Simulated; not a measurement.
# Ti2CN (R-3m): notebook

One crystal, Ti2CN, is run at these levels: PBEsol; tasks: relaxation of cell and atoms.

All numbers are computed with an electronic-structure code; they aren't measurements. Logs are shortened: lines on timing, memory, paths and dates and some standing lists are left out, and cuts for length are marked.

## Step 1: The crystal as given

It takes space group R-3m (No. 166, trigonal). The conventional cell has a = 3.027 Å, b = 3.027 Å, c = 14.867 Å, α = 90.00°, β = 90.00°, γ = 120.00°. Ti (site symmetry 3m) has 3 C at 2.14 Å and 3 N at 2.15 Å as nearest neighbours. N (site symmetry -3m) has 6 Ti at 2.15 Å as nearest neighbours. C (site symmetry -3m) has 6 Ti at 2.14 Å as nearest neighbours.

The cell comes from a database or a generator and needn't be the stable form of this composition.

## Step 2: Relaxation of cell and atoms, PBEsol

Contents of input.yaml:

```yaml
crystal:
  lattice:
    - [1.5136240179, 0.8738912342, 4.9555283065]
    - [-1.5136240179, 0.8738912342, 4.9555283065]
    - [0.0, -1.7477824684, 4.9555283065]
  atoms:
    - { symbol: Ti, position: [0.25076658, 0.25076658, 0.25076658] }
    - { symbol: Ti, position: [0.74923342, 0.74923342, 0.74923342] }
    - { symbol: "N", position: [0.5, 0.5, 0.5] }
    - { symbol: C, position: [0.0, 0.0, 0.0] }
hamiltonian:
  xc: pbesol
  pseudopotentials: { kind: paw }
kpoints:
  mp_grid: { grid: [10, 10, 10] }
scf:
  occupations: { method: fermi_dirac, width: 0.05 }
output:
  forces: true
  stress: true
  eigenvalues: true
relax:
  f_tol: 0.01
  max_steps: 40
  cell: { stress_tol: 0.05 }
```

Potentials or basis: built-in PAW.

Launch:

```bash
$ dft run input.yaml --threads 2 --pin off --max-ram 5632MiB --backend cpu --events-out ev --progress --plain --runs-dir out
```

Log:

```text
Warning: RAYON_NUM_THREADS=2 ignored (pool sized by the plan → 2); use --threads N
basis.fft_grid_basis auto: the FFT boxes are laid along the combinations [[1, 0, -1], [0, 1, -1], [0, 0, 1]] of the cell's own vectors, 3.027, 3.027 and 5.255 Å long. The dense box has 24×24×36 points. Along the cell's own vectors, as sized, it would have 36×36×36, 2.25 times as many. Of the 12 symmetry operations that the crystal satisfies within crystal.symmetry.tolerance (time reversal apart; of a slab, those that keep its plane) the dense box along the cell's own vectors carries 12, and the one as laid loses 8 of those. basis.fft_grid_basis: typed keeps the cell's own vectors: state it where this run's energies or levels are differenced outside the engine with another run's, or held beside a run that keeps those vectors.
Engine: dft, x86_64-unknown-linux-gnu
Pseudopotentials: kind: paw
Pseudopotential: Ti, paw, valence charge 12, recommended cutoff 420 eV (normal), Ti.paw
Pseudopotential: N, paw, valence charge 5, recommended cutoff 420 eV (normal), N.paw
Pseudopotential: C, paw, valence charge 4, recommended cutoff 420 eV (normal), C.paw
Functional definition: PBEsol
  exchange = pbesol_x
  correlation = pbesol_c
Crystal: 4 atoms, lattice volume = 39.329 Å³
Basis set: ecut = 420 eV, 779 PW (Γ), FFT grids on a1−a3, a2−a3, a3, exchange–correlation on 48×48×72 points (8 copies of the dense FFT grid, shifted against one another)
Bands: 21, of which v1, the nominal top of the filled ones, is band 17 counted from 1 (16 counted from 0)
Symmetry: 12 space group operations
Space group: R-3m (ITA 166), of the structure as read, at distance tolerance 3.4e-5 Å
k-points: 116 of 1000
Non-local potential: Ti, projectors of the file, l = 0: 3, l = 1: 2, l = 2: 3, l = 3: 1
Non-local potential: N, projectors of the file, l = 0: 2, l = 1: 2, l = 2: 1
Non-local potential: C, projectors of the file, l = 0: 2, l = 1: 2, l = 2: 1
PAW form: soft (Blöchl's): semilocal exchange-correlation on the pseudo side does not see the compensation charge
PAW frozen core: Ti, regenerated for the run's functional, and the local potential with it (the file was generated under x = pbe(κ = 0.804, μ = 0.2195149727645171), c = pbe(β = 0.06672455060314922))
PAW frozen core: N, regenerated for the run's functional, and the local potential with it (the file was generated under x = pbe(κ = 0.804, μ = 0.2195149727645171), c = pbe(β = 0.06672455060314922))
PAW frozen core: C, regenerated for the run's functional, and the local potential with it (the file was generated under x = pbe(κ = 0.804, μ = 0.2195149727645171), c = pbe(β = 0.06672455060314922))
PAW one-centre angular grid: Ti, 590 points (default); XC on 64 Gauss nodes
PAW one-centre angular grid: N, 110 points (default); XC on 64 Gauss nodes
PAW one-centre angular grid: C, 110 points (default); XC on 64 Gauss nodes
Initial density: superposition of atomic densities (neutral atoms: chi_scale 0, normalization atom), corrected by the library's trained network
Initial wavefunctions: pseudopotential atomic-orbital guess
Functional: x = pbesol(κ = 0.804, μ = 0.12345679012345678), c = pbesol(β = 0.046)
SCF iter   1: F=—  HF=-5578.766674 eV  |F-HF|=—  |Δ(HF+E_count)|=         —  Δρ=1.35e-2  dr2=8.46e-2  ethr=1.77e-3  ⟨swp⟩=4.6  Hψ=10195  notcnv=0
preconditioner: auto → Kerker (q_TF=auto, 2.650 Å⁻¹)  [metal: Δε(μ)=0.009 eV  Ē_g=7.648 eV  σ=0.050 eV  W_gap=0.05  n_scr=16 (ndim 8)  ℏωp=24.4 eV  f_vac=0.000  D(μ)=1.64/eV (n_scr^D=16)]
SCF iter   2: F=—  HF=-5578.750770 eV  |F-HF|=—  |Δ(HF+E_count)|=   1.59e-2  Δρ=4.75e-3  dr2=1.26e-2  ethr=2.56e-4  ⟨swp⟩=2.0  Hψ=3837  notcnv=0  defer=1
SCF iter   3: F=—  HF=-5578.748235 eV  |F-HF|=—  |Δ(HF+E_count)|=   2.54e-3  Δρ=1.05e-3  dr2=6.95e-4  ethr=3.81e-5  ⟨swp⟩=2.0  Hψ=3868  notcnv=0  defer=1
SCF iter   4: F=—  HF=-5578.748060 eV  |F-HF|=—  |Δ(HF+E_count)|=   1.75e-4  Δρ=1.90e-4  dr2=4.43e-5  ethr=2.11e-6  ⟨swp⟩=2.0  Hψ=3081  notcnv=0  defer=1
SCF iter   5: F=—  HF=-5578.748029 eV  |F-HF|=—  |Δ(HF+E_count)|=   3.04e-5  Δρ=9.49e-5  dr2=4.70e-6  ethr=1.34e-7  ⟨swp⟩=2.1  Hψ=3162  notcnv=0  defer=1
SCF iter   6: F=—  HF=-5578.748028 eV  |F-HF|=—  |Δ(HF+E_count)|=   1.32e-6  Δρ=2.73e-5  dr2=5.43e-7  ethr=1.42e-8  ⟨swp⟩=2.7  Hψ=4337  notcnv=0  defer=1
SCF iter   7: F=-5578.748028 eV  HF=-5578.748028 eV  |F-HF|=7.18e-9  |Δ(HF+E_count)|=   9.85e-8  Δρ=7.15e-6  dr2=2.14e-8  ethr=3.03e-10  ⟨swp⟩=5.1  Hψ=9633  notcnv=0
SCF 1 converged in 7 iterations: F = -5578.748028 eV  dr2 = 2.14e-8
relax step   1: F+E_penalty+E_count = -5578.74802793 eV  Δ(F+E_penalty+E_count) = +0.000e0 eV  max|allowed force component| = 1.024e-1 eV/Å  Δτ_max = 0.0000 Å  P = -6.739 GPa  Ω = 39.329 Å³  (7 SCF iters, dr2 threshold 1.00e-7 eV, accepted)
Crystal: 4 atoms, lattice volume = 38.492 Å³
Basis set: ecut = 420 eV, 707 PW (Γ), FFT grids on a1−a3, a2−a3, a3, exchange–correlation on 48×48×72 points (8 copies of the dense FFT grid, shifted against one another)
Initial density: handed on by an earlier stage of this run
Initial wavefunctions: those handed on with the density
iter 1 solved again at ethr=3.45e-5 eV; its pass at ethr=3.10e-3 eV (dr2=1.14e-2 eV) is discarded
SCF iter   1: F=—  HF=-5578.773050 eV  |F-HF|=—  |Δ(HF+E_count)|=         —  Δρ=4.70e-3  dr2=1.12e-2  ethr=3.45e-5  ⟨swp⟩=1.1  Hψ=13867  notcnv=0
preconditioner: auto → Kerker (q_TF=auto, 2.659 Å⁻¹)  [metal: Δε(μ)=0.028 eV  Ē_g=7.860 eV  σ=0.050 eV  W_gap=0.14  n_scr=16 (ndim 8)  ℏωp=24.7 eV  f_vac=0.000  D(μ)=1.50/eV (n_scr^D=16)]
SCF iter   2: F=—  HF=-5578.771140 eV  |F-HF|=—  |Δ(HF+E_count)|=   1.91e-3  Δρ=1.44e-3  dr2=1.19e-3  ethr=3.38e-5  ⟨swp⟩=2.0  Hψ=2954  notcnv=0
SCF iter   3: F=—  HF=-5578.770934 eV  |F-HF|=—  |Δ(HF+E_count)|=   2.05e-4  Δρ=3.20e-4  dr2=4.96e-5  ethr=3.60e-6  ⟨swp⟩=2.0  Hψ=3297  notcnv=0
[... 75 lines left out ...]
SCF iter   2: F=—  HF=-5578.769531 eV  |F-HF|=—  |Δ(HF+E_count)|=   1.77e-5  Δρ=9.26e-7  dr2=4.65e-11  ethr=1.00e-12  ⟨swp⟩=2.4  Hψ=4501  notcnv=0
iter 3 did not close the SCF: its close was put off for the readings that it lacked (scf_convergence_deferred on its scf_iter line)
SCF iter   3: F=-5578.769531 eV  HF=-5578.769531 eV  |F-HF|=8.19e-12  |Δ(HF+E_count)|=  5.82e-11  Δρ=3.49e-7  dr2=6.61e-12  ethr=1.00e-12  ⟨swp⟩=1.0  Hψ=2436  notcnv=0
iter 4 did not close the SCF: its close was put off for the readings that it lacked (scf_convergence_deferred on its scf_iter line)
SCF iter   4: F=-5578.769531 eV  HF=-5578.769531 eV  |F-HF|=0.00e0  |Δ(HF+E_count)|=  1.09e-11  Δρ=2.23e-8  dr2=1.22e-13  ethr=1.00e-12  ⟨swp⟩=1.0  Hψ=2436  notcnv=0
iter 5 did not close the SCF: its close was put off for the readings that it lacked (scf_convergence_deferred on its scf_iter line)
SCF iter   5: F=-5578.769531 eV  HF=-5578.769531 eV  |F-HF|=1.82e-12  |Δ(HF+E_count)|=  1.82e-12  Δρ=6.36e-9  dr2=3.00e-14  ethr=1.00e-12  ⟨swp⟩=1.0  Hψ=2436  notcnv=0
iter 6 did not close the SCF: its close was put off for the readings that it lacked (scf_convergence_deferred on its scf_iter line)
SCF iter   6: F=-5578.769531 eV  HF=-5578.769531 eV  |F-HF|=2.73e-12  |Δ(HF+E_count)|=  1.82e-12  Δρ=2.86e-9  dr2=6.53e-15  ethr=1.00e-12  ⟨swp⟩=1.0  Hψ=2436  notcnv=0
SCF iter   7: F=-5578.769531 eV  HF=-5578.769531 eV  |F-HF|=1.82e-12  |Δ(HF+E_count)|=    0.00e0  Δρ=1.40e-9  dr2=5.05e-16  ethr=1.00e-12  ⟨swp⟩=1.5  Hψ=5409  notcnv=0
SCF 8 converged in 7 iterations: F = -5578.769531 eV  dr2 = 5.05e-16
relax step   8: F+E_penalty+E_count = -5578.76953136 eV  Δ(F+E_penalty+E_count) = +3.014e-5 eV  max|allowed force component| = 9.931e-5 eV/Å  Δτ_max = 0.0000 Å  P = -0.001 GPa  Ω = 38.352 Å³  stress off target by 1.43e-3 GPa  SCF on the basis re-selected at this cell (its energy is not comparable with the rows above)  (7 SCF iters)
basis re-selected at this cell: Δ(F+E_penalty+E_count) = +3.014e-5 eV, ΔP = -0.001 GPa vs the last step (what re-selecting the basis moved, of the pressure what is left beyond the Pulay correction that the steps carried, after the strain that the cell walked since its last selection, with what the two solves' SCF thresholds leave and, on support functions, any second-order correction that the steps lacked; it is no measure of the basis error at this ecutwfc). This SCF's stress stands 1.43e-3 GPa from its target on what of the cell is left free (relax.cell.stress_tol is 5.00e-2 GPa) and its largest allowed force component is 9.93e-5 eV/Å (relax.f_tol is 1.00e-2 eV/Å): within both
SCF converged after 7 iterations
Free energy (F): -5578.769531 eV
Harris-Foulkes:  -5578.769531 eV  (|F-HF|=1.82e-12)
Internal energy: -5578.757355 eV  (E = F + TS)
E sigma→0 (E₀):  -5578.763443 eV
Entropy (-TS):   -0.012176 eV (-3.044 meV/atom)
Fermi energy:    16.373488 eV
--- Per-component energies (eV) ---
  E_band       = -190.570071
  E_kinetic    = 770.514894
  E_local      = -1533.624993  (includes V_loc(G=0)·N_el)
  E_nonlocal   = 85.485710
  E_hartree    = 617.798642
  E_xc         = -305.784306
  E_vxc        = -385.291795  (∫ρ·V_xc dr)
  E_paw        = -2260.349277  (= ΣΔE_a)
  E_vpaw       = -363.251492  (= ΣTr[D̂ρ^β])
  E_aug_tail   = 0.000322  (compensation charges beyond the density's cutoff)
  E_ewald      = -2953.126315
  E_core_change = 0.327968  (= ΣΔE_core)
  E_smearing   = -0.012176  (= −TS)
  E_closure    = -0.000000  (closes the sum)
  Σ components = -5578.769531   (vs F -5578.769531, Δ=0.00e0)
--- Forces (eV/Å), atoms counted from 1 ---
  atom   1  Ti     0.00000000     0.00000000     0.00009931
  atom   2  Ti    -0.00000000    -0.00000000    -0.00009931
  atom   3  N      0.00000000     0.00000000     0.00000000
  atom   4  C      0.00000000     0.00000000    -0.00000000
  max |Σ_I F_I| component: 2.71e-20 eV/Å
--- Stress (GPa, compression-positive) ---
       -0.001432       0.000000      -0.000000
        0.000000      -0.001432       0.000000
       -0.000000       0.000000      -0.001362
  P = ⅓ Tr σ = -0.0014 GPa (-0.014 kbar)
--- Band table (eV; the first three rows and the last of 116) ---
  k-point 0: bands = ["-40.6887", "-40.5922", "-17.4205", "-16.8374", "-16.8374", "-16.7864", "-16.7811", "-16.7811", "0.4682", "5.5007", "9.0819", "11.8052", "11.8052", "15.9734", "16.1757", "16.1757", "16.2147", "16.2378", "16.2378", "17.4121", "17.4121"]
  k-point 1: bands = ["-40.6802", "-40.5883", "-17.3956", "-16.8812", "-16.8463", "-16.8317", "-16.7933", "-16.7925", "0.5990", "5.4686", "9.3221", "11.8017", "11.8761", "14.7033", "15.1319", "15.3218", "16.1972", "16.8898", "17.1003", "17.8923", "18.4480"]
  k-point 2: bands = ["-40.6571", "-40.5790", "-17.3265", "-16.9950", "-16.9617", "-16.8691", "-16.8227", "-16.8154", "0.9262", "5.4785", "9.9079", "11.6357", "12.0380", "13.1408", "14.1403", "14.5735", "16.1495", "17.4385", "17.8660", "18.2910", "18.4436"]
  k-point 115: bands = ["-40.6418", "-40.6395", "-17.1158", "-17.1068", "-16.8111", "-16.8111", "-16.8078", "-16.8078", "0.7915", "4.5411", "11.7826", "12.3095", "12.4758", "12.4758", "13.8843", "13.8843", "17.3129", "17.3129", "17.4325", "17.4325", "17.7130"]
--- Relaxed structure (6 steps of the walk, 6 accepted, 2 SCFs on fresh bases) ---
  F+E_penalty+E_count = -5578.76953136 eV   max|allowed force component| = 9.931e-5 eV/Å   (the final SCF, on the basis selected at the relaxed cell)
  cell:  # Å, volume = 38.3516 Å³
    - [1.5010905416454878, 0.8666550282970236, 4.913363455251091]
    - [-1.5010905416454878, 0.8666550282970236, 4.913363455251091]
    - [6.464016520036653e-33, -1.7333100565940471, 4.913363455251091]
  atoms:
    - { symbol: Ti, position: [0.2504338895931973, 0.2504338895931973, 0.2504338895931973] }
    - { symbol: Ti, position: [0.7495661104068025, 0.7495661104068025, 0.7495661104068025] }
    - { symbol: N, position: [0.49999999999999983, 0.49999999999999983, 0.49999999999999983] }
    - { symbol: C, position: [-7.292879826511853e-21, -7.292879826512236e-21, -7.292879826512058e-21] }
```

Wall time 8.8 s (2 threads of AMD EPYC 9R45 (Zen 5), shared host); peak memory 0.47 GiB.

Results:

```
Free energy                            : -5578.7695 eV
Relaxed volume                         : 9.59 Å³/atom
Relaxed cell                           : a = 5.210 Å, b = 5.210 Å, c = 5.210 Å, α = 33.49°, β = 33.49°, γ = 33.49°
Space group after relaxing (to 0.05 Å) : R-3m (No. 166)
Energy gained by relaxing              : 5.4 meV/atom
Ionic steps                            : 8
Pressure after relaxing                : 0.0 GPa
Band gap on the k mesh                 : none (metal or under the smearing width)
```

The path:
```tsv
step	energy change (eV)	largest force (eV/Å)	volume (Å³)
1	0.0000	0.1024	39.33
2	-0.0229	0.0259	38.49
3	-0.0236	0.0019	38.36
4	-0.0236	0.0051	38.36
5	-0.0236	0.0000	38.36
6	-0.0215	0.0001	38.36
7	-0.0215	0.0001	38.35
8	-0.0215	0.0001	38.35
```

Final structure:
```cif
data_structure
_symmetry_space_group_name_H-M 'P 1'
_symmetry_Int_Tables_number 1
_cell_length_a 5.2101
_cell_length_b 5.2101
_cell_length_c 5.2101
_cell_angle_alpha 33.490
_cell_angle_beta 33.490
_cell_angle_gamma 33.490
_cell_volume 38.35
loop_
_atom_site_label
_atom_site_type_symbol
_atom_site_fract_x
_atom_site_fract_y
_atom_site_fract_z
_atom_site_occupancy
Ti1 Ti 0.25043 0.25043 0.25043 1
Ti2 Ti 0.74957 0.74957 0.74957 1
N1 N 0.50000 0.50000 0.50000 1
C1 C 0.00000 0.00000 0.00000 1
```

Caveat: the plane-wave basis is chosen anew once the cell has moved, so the energies of steps on either side of that aren't comparable; the pressure holds a Pulay correction of +0.4 GPa for the finite cutoff; the PAW data sets come from PBE, with cores solved anew for the run's functional, which leaves a small shift of forces and pressure.

[end of part 1 of 3]
